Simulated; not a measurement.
Debugging a comparison of functionals at one structure of TiI2, space group P-3m1 (unnamed code through its Python package).

Script `run_xc.py`:
```python
'''Functional comparison for TiI2 (totals differ with the potentials too).'''

import dft as az
import pandas as pd

structure = (
    az.Lattice.from_parameters(3.86044, 3.86044, 7.617038, alpha=90, beta=90, gamma=120)
    .space_group(164)
    .atom('D', (0.0, 0.0, 0.0))
    .atom('I', (1 / 3, 2 / 3, 0.231488))
)

job = (
    structure.calculation()
    .basis(41 * az.Ry)
    .scf(tolerance=1e-09)
    .occupations(az.OccupationsMethod.COLD, width=0.15)
    .kpoints(length=32)
)

rows = []
for value in ['lda', 'pbesol', 'blyp']:
    r = job.functional(value).run(threads=1, backend='cpu').report
    rows.append((value, r['free_energy_ev'] / len(r['lattice']['sites']), r['n_iterations'], r['n_kpoints']))

table = pd.DataFrame(rows, columns=['functional', 'F/atom (eV)', 'iterations', 'k-points'])
print(table.round(5).to_string(index=False))
```

```console
$ python run_xc.py
Traceback (most recent call last):
  File "run_xc.py", line 9, in <module>
    .atom('D', (0.0, 0.0, 0.0))
     ~~~~^^^^^^^^^^^^^^^^^^^^^^
  ...
dft.errors.InputError: .atom('D'): `D` is not an element symbol (H … Og, case-exact)
```
(Library frames cut from the traceback.)

What is wrong, and how is it mended?

The fault: the element symbol isn't valid. The correction:

```diff
--- before
+++ after
@@ -8,3 +8,3 @@
     .space_group(164)
-    .atom('D', (0.0, 0.0, 0.0))
+    .atom('Ti', (0.0, 0.0, 0.0))
     .atom('I', (1 / 3, 2 / 3, 0.231488))
```

The mended script runs so:

```console
$ python run_xc.py
functional  F/atom (eV)  iterations  k-points
       lda  -5721.30095           9        50
    pbesol  -5780.12850           9        50
      blyp  -5856.34954           9        50
```

No spin polarisation was allowed. BLYP can be off by several per cent in the lattices of metals, and by several GPa in the pressure at a fixed cell. This cell is a computed structure, which may not be the phase found in nature. Total energies of different functionals can't be compared; pressures, moments and gaps at this one structure can. It ran for 33 s on 1 thread of Intel(R) Xeon(R) Platinum 8259CL CPU @ 2.50GHz (Skylake/Cascade Lake) (shared host), peak memory 0.61 GiB.
